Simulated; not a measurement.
# HfS2: squeezing one contact

Aim: change the length of one contact in HfS2 (Hf1–S2) by moving its two atoms, all else held, and follow energy and force. The runs shown use PAW. Its runs: shortest bond scaled by 1 (PAW); shortest bond scaled by 1.1 (PAW); shortest bond scaled by 0.94 (PAW); shortest bond scaled by 0.82 (PAW); shortest bond scaled by 0.76 (PAW and PAW (level accurate)).

Program: an electronic-structure code. Level of theory: DFT LDA, with the methods named in each step. These are calculated values, not measurements.

**1. The system as given**

The structure is trigonal, space group P-3m1 (No. 164). The conventional cell has a = 3.640 Å, b = 3.640 Å, c = 6.056 Å, α = 90.00°, β = 90.00°, γ = 120.00°. Around Hf (site symmetry -3m) lie 6 S at 2.54 Å. Around S (site symmetry 3m) lie 3 Hf at 2.54 Å.

Coordinates:

```xyz
3
Lattice="3.6397 0.0000 0.0000 -1.8198 3.1520 0.0000 0.0000 0.0000 6.0556" Properties=species:S:1:pos:R:3 pbc="T T T"
Hf    0.0000    0.0000    0.0000
S     1.8198    1.0507    4.6262
S     0.0000    2.1014    1.4294
```

Atoms are numbered in the order of the input: Hf1, S2, S3.

**2. Shortest bond scaled by 1, PAW**

input.yaml

```yaml
crystal:
  lattice:
    - [3.63966418, 0.0, 0.0]
    - [-1.81983209, 3.1520416411, 0.0]
    - [0.0, 0.0, 6.05556247]
  atoms:
    - { symbol: Hf, position: [0.0, 0.0, 0.0] }
    - { symbol: S, position: [0.6666666667, 0.3333333333, 0.76395205] }
    - { symbol: S, position: [0.3333333333, 0.6666666667, 0.23604795] }
kpoints:
  mp_grid: { grid: [7, 7, 4] }
scf:
  occupations: { method: fermi_dirac, width: 0.03 }
hamiltonian:
  xc: lda
  pseudopotentials: { kind: paw }
output:
  forces: true
  stress: true
  eigenvalues: true
  efg: { contact_densities: true }
  populations: true
  write_density: true
  write_potential: true
  elf: true
  volumetric_format: npy
```

Launch:

```bash
dft run input.yaml --threads 1 --pin off --max-ram 3072MiB --backend cpu --events-out ev --progress --plain --runs-dir out
```

**3. Shortest bond scaled by 1.1, PAW**

input.yaml: that of step 2 with these lines changed.

```diff
@@ -6,4 +6,4 @@
   atoms:
-    - { symbol: Hf, position: [0.0, 0.0, 0.0] }
-    - { symbol: S, position: [0.6666666667, 0.3333333333, 0.76395205] }
+    - { symbol: Hf, position: [0.0166666667, 0.0333333333, 0.0118023975] }
+    - { symbol: S, position: [0.65, 0.3, 0.7521496525] }
     - { symbol: S, position: [0.3333333333, 0.6666666667, 0.23604795] }
```

**4. Shortest bond scaled by 0.94, PAW**

input.yaml

```yaml
crystal:
  lattice:
    - [3.63966418, 0.0, 0.0]
    - [-1.81983209, 3.1520416411, 0.0]
    - [0.0, 0.0, 6.05556247]
  atoms:
    - { symbol: Hf, position: [-0.01, -0.02, -0.0070814385] }
    - { symbol: S, position: [0.6766666667, 0.3533333333, 0.7710334885] }
    - { symbol: S, position: [0.3333333333, 0.6666666667, 0.23604795] }
kpoints:
  mp_grid: { grid: [7, 7, 4] }
scf:
  occupations: { method: fermi_dirac, width: 0.03 }
hamiltonian:
  xc: lda
  pseudopotentials: { kind: paw }
output:
  forces: true
  stress: true
  eigenvalues: true
  efg: { contact_densities: true }
  populations: true
```

**5. Shortest bond scaled by 0.82, PAW**

input.yaml: that of step 4 with these lines changed.

```diff
@@ -6,4 +6,4 @@
   atoms:
-    - { symbol: Hf, position: [-0.01, -0.02, -0.0070814385] }
-    - { symbol: S, position: [0.6766666667, 0.3533333333, 0.7710334885] }
+    - { symbol: Hf, position: [-0.03, -0.06, -0.0212443155] }
+    - { symbol: S, position: [0.6966666667, 0.3933333333, 0.7851963655] }
     - { symbol: S, position: [0.3333333333, 0.6666666667, 0.23604795] }
```

**6. Shortest bond scaled by 0.76, PAW**

input.yaml: that of step 5 with these lines changed.

```diff
@@ -6,4 +6,4 @@
   atoms:
-    - { symbol: Hf, position: [-0.03, -0.06, -0.0212443155] }
-    - { symbol: S, position: [0.6966666667, 0.3933333333, 0.7851963655] }
+    - { symbol: Hf, position: [-0.04, -0.08, -0.028325754] }
+    - { symbol: S, position: [0.7066666667, 0.4133333333, 0.792277804] }
     - { symbol: S, position: [0.3333333333, 0.6666666667, 0.23604795] }
```

**7. Shortest bond scaled by 0.76, PAW (level accurate)**

input.yaml: that of step 6 with these lines changed.

```diff
@@ -15,3 +15,3 @@
   xc: lda
-  pseudopotentials: { kind: paw }
+  pseudopotentials: { kind: paw, level: accurate }
 output:
@@ -20,3 +20,5 @@
   eigenvalues: true
-  efg: { contact_densities: true }
-  populations: true
+  write_density: true
+  write_potential: true
+  elf: true
+  volumetric_format: npy
```

(Steps that only read results are left out.)

Before running it: what results should come out?

**Answer**, as computed:

| quantity | value |
| --- | --- |
| force along the bond, positive apart, at 1.931 Å (PAW) | 14.86 eV/Å |
| force along the bond, positive apart, at 1.931 Å (PAW (level accurate)) | 14.87 eV/Å |
| length at zero force (straight line) | 2.53 Å |

**Reading.** At 1.93 Å the force along the bond is 14.86 eV/Å by PAW, and the energy stands 2.82 eV over the given length. A straight line between 2.39 and 2.54 Å puts zero force near 2.53 Å, a rough figure over so wide a step. Spin-orbit coupling is left out, though the cell holds Hf; in elements this heavy it can shift bands and gaps by tenths of an eV.

Cost: 6 timed runs behind this (inputs of 3 atoms) took 3.1 to 13 s of wall time each (median 6.8 s), on one thread of Intel Xeon 6975P-C (Granite Rapids). The hosts were shared, so the times are rough. The program was a development build.
